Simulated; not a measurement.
I need a point defect in a supercell of CdTe, space group F-43m. Use the program, Python API. Settings (first run): PBE, PAW, the default cutoff (420 eV here), 2×2×2 k-points, Gaussian smearing of 0.02 eV.

```xyz
2
Lattice="0.0000 3.2050 3.2050 3.2050 0.0000 3.2050 3.2050 3.2050 0.0000" Properties=species:S:1:pos:R:3 pbc="T T T"
Cd    0.0000    0.0000    0.0000
Te    1.6025    1.6025    1.6025
```

`cdte.py`
```python
'''Point defect (interstitial) in CdTe.'''

import dft as az
import numpy as np
from pymatgen.core import Lattice, Structure
from pymatgen.io.ase import AseAtomsAdaptor


def main() -> None:
    pmg_structure = Structure(
        Lattice([(0.0, 3.205, 3.205), (3.205, 0.0, 3.205), (3.205, 3.205, 0.0)]),
        ['Cd', 'Te'],
        [
            (0.0, 0.0, 0.0),
            (0.25, 0.25, 0.25),
        ],
    )
    cell = az.Crystal.from_ase(AseAtomsAdaptor.get_atoms(pmg_structure))
    host = cell.supercell(2)
    defective = host.interstitial('C', at=(0.5, 0.5, 0.5))

    def prepare(structure):
        return (
            structure.calculation()
            .functional('pbe')
            .kpoints(2)
            .occupations('gaussian', width=0.02)
            .band_table()
        )


    perfect = prepare(host).run(threads=1, pin='off').report
    model = prepare(defective).forces()
    out = model.run(threads=1, pin='off')
    report = out.report

    n_host, n_defect = len(perfect['lattice']['sites']), len(report['lattice']['sites'])
    print(f'perfect cell: {n_host} atoms, F = {perfect["free_energy_ev"]:.4f} eV')
    print(f'defect cell:  {n_defect} atoms, F = {report["free_energy_ev"]:.4f} eV')
    # chemical potentials are still to be added to this difference
    print(f'difference {report["free_energy_ev"] - perfect["free_energy_ev"]:.4f} eV (no chemical potentials)')

    for site in out.lattice.sites:
        print(f'{site.symbol:2s}', ' '.join(f'{v:8.4f}' for v in site.position_ang))

    pull = np.linalg.norm(report['forces_ev_ang'], axis=1)
    for atom in np.argsort(-pull)[:5]:
        print(f'force on {out.lattice.sites[atom].symbol}{atom}: {pull[atom]:.3f} eV/A')


if __name__ == '__main__':
    main()
```

```console
$ python cdte.py
DeckWarning: basis.ecutwfc = 420 eV, auto-derived from the records' recommended cutoffs: set by Cd (normal level)
perfect cell: 16 atoms, F = -121881.5484 eV
defect cell:  17 atoms, F = -122125.9455 eV
difference -244.3971 eV (no chemical potentials)
Cd   0.0000   0.0000   0.0000
Te   1.6025   1.6025   1.6025
Cd   3.2050   3.2050   0.0000
Te   4.8075   4.8075   1.6025
Cd   3.2050   0.0000   3.2050
Te   4.8075   1.6025   4.8075
Cd   6.4100   3.2050   3.2050
Te   8.0125   4.8075   4.8075
Cd   0.0000   3.2050   3.2050
Te   1.6025   4.8075   4.8075
Cd   3.2050   6.4100   3.2050
Te   4.8075   8.0125   4.8075
Cd   3.2050   3.2050   6.4100
Te   4.8075   4.8075   8.0125
Cd   6.4100   6.4100   6.4100
Te   8.0125   8.0125   8.0125
C    3.2050   3.2050   3.2050
force on Te1: 0.822 eV/A
force on Te3: 0.822 eV/A
force on Te5: 0.822 eV/A
force on Te9: 0.822 eV/A
force on Cd6: 0.137 eV/A
```
(Warnings from the package without file and line.)

Caveats:
- Total energies depend on the potentials; only differences at equal settings carry meaning. A total without «per atom» is that of the whole cell that was run.
- Energy and stress may still move on a finer k-point mesh.
- Of the deposited cell: the entry's cell lengths or inner coordinates differ somewhat from later room-temperature determinations.
- The atoms stand at ideal sites; relaxing them can change energy and levels by an eV or more.
- The difference holds no chemical potentials.
- In a crystal with a gap the Fermi level's place inside it depends on smearing and mesh.
- The starting cell is as deposited in a crystallographic database; the results hold for this polymorph, which needn't be the stable one.
- The supercell is small, so the defect meets its images and the energies aren't those of an isolated defect; a partly filled defect level may also lower its energy by spin or distortion. For a charged cell the difference holds no correction, alignment or term for the electrons' reservoir.
- The whole script took 34 s on 1 thread of Arm Neoverse V1 (shared host), peak memory 1.1 GiB.
